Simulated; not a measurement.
# InP: equation of state with PBE

Crystal: InP.

```
In P
1.0
     4.16811    0.00000    0.00000
    -2.08406    3.60969    0.00000
     0.00000    0.00000    6.83999
In P
2 2
Direct
  0.33333 0.66667 0.00020
  0.66667 0.33333 0.50020
  0.33333 0.66667 0.37480
  0.66667 0.33333 0.87480
```

Measurements of this composition are mostly on another form, of space group No. 216.

```yaml
Program: an electronic-structure code
Task: equation of state
Functional: PBE
Potentials_or_basis: PseudoDojo standard
Cutoff: 952 eV
Density_cutoff: 3810 eV
k_mesh: 7 × 7 × 4
Occupations: fermi-dirac, width 0.05 eV
Spin: no spin polarisation
```

* Equilibrium volume: 26.48 Å³/atom
* Bulk modulus at fixed shape and positions: 59 GPa
* Pressure derivative of the bulk modulus: 4.7

Energy against volume, from the lowest point:
| volume (Å³/atom) | energy (meV/atom) |
| --- | --- |
| 24.184 | 43.18 |
| 24.699 | 24.80 |
| 25.213 | 11.84 |
| 25.728 | 3.75 |
| 26.242 | 0.00 |
| 26.757 | 0.15 |
| 27.272 | 3.78 |

All runs of the series together: 50 s on 2 threads of Arm Neoverse V2 (shared host).

Caveat: the cell was scaled at fixed shape and fractional positions, which overstates the stiffness of a crystal with free parameters, most of all of layers and chains.
